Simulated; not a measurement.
**Cu3Pd: the effect of functional**

Cu3Pd:

```
Pd Cu
1.0
     3.64013    0.00000    0.00000
     0.00000    3.64013    0.00000
     0.00000    0.00000    3.64013
Pd Cu
1 3
Cartesian
  0.0000 0.0000 0.0000
  1.8201 1.8201 0.0000
  1.8201 0.0000 1.8201
  0.0000 1.8201 1.8201
```

The cell isn't the ideal one: volume scaled by 0.96.

Alike in all runs:

* Program: an electronic-structure code
* Task: single point
* Potentials or basis: all-electron LAPW, scalar-relativistic
* Cutoff: 278 eV (chosen from the basis error)
* Basis error allowed: 0.002 eV/atom
* k mesh: 7 × 7 × 7
* Occupations: fermi-dirac, width 0.05 eV
* Spin: no spin polarisation

Task: One run gave: pressure -4.2 GPa. Which functional did it use?
A. LDA
B. r2SCAN
C. PBEsol

Result: A.

```tsv
functional	pressure (GPa)
LDA	-4.2
PBEsol	2.3
r2SCAN	4.9
```

Cost: 3 timed runs behind this (inputs of 4 atoms) took 9.4 to 12 s of wall time each, on 2 threads of Intel Xeon Platinum 8488C (Sapphire Rapids). The hosts were shared with other jobs. The program was a development build.
